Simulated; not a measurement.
**Response of ZnNi to small distortions**

```
CELL_PARAMETERS angstrom
2.90830 0.00000 0.00000
0.00000 2.90830 0.00000
0.00000 0.00000 2.90830
ATOMIC_POSITIONS crystal
Zn 0.50000 0.50000 0.50000
Ni 0.00000 0.00000 0.00000
```

Atom numbers follow the list: Zn1, Ni2.

The geometry is COD entry 1523806, unchecked; take it as a test cell. It is an old determination, and later ones may differ.

Method: DFT, PBE, all-electron LAPW, scalar-relativistic.

Settings: a Γ-centred 13×13×13 k mesh, Fermi–Dirac smearing of 0.08 eV, basis error target 0.25 meV/atom, spin-polarised from start moments Ni2 1.5 μB (the moments died away, and the run ended non-magnetic).

The unchanged cell is at -2.51 GPa, so energy changes include a term −P ΔV where the volume moves.

In a metal, stresses and small energies carry noise from the k mesh.

x, y and z are the Cartesian axes of the cell as listed; fractional coordinates follow a strain, and an engineering shear is twice the off-diagonal strain component.

Q: One change gave: energy change -2 meV/atom; stress change (xx, yy, zz, yz, xz, xy) 2.77, 2.77, 3.01, 0.00, 0.00, 0.00 GPa, compression positive. Which change was it?
A. atom 1 (Zn) moved by (0.1155, 0.1155, 0.1155) Å
B. x and y strained by -1 %, z held
C. z strained by +1 % at fixed volume

A: B. For z strained by +1 % at fixed volume: energy change under 1 meV/atom; stress change (xx, yy, zz, yz, xz, xy) -0.11, -0.11, 0.22, 0.00, 0.00, 0.00 GPa, compression positive. For atom 1 (Zn) moved by (0.1155, 0.1155, 0.1155) Å: energy change +61 meV/atom; stress change (xx, yy, zz, yz, xz, xy) 2.77, 2.77, 2.77, 1.88, 1.88, 1.88 GPa, compression positive; change of the force on Zn1 (-0.738, -0.738, -0.738) eV/Å.

Q: What force constant does this one finite step give for Zn1 along its displacement (all its periodic images move with it)?

A: k = −ΔF·u/|u|² = 6.39 eV/Å², so the force pulls the atom back.

Timing: 4 timed runs behind this (inputs of 2 atoms) needed 78 s to 4.2 min of wall time each, on one thread (processor not recorded). The program was a development build.
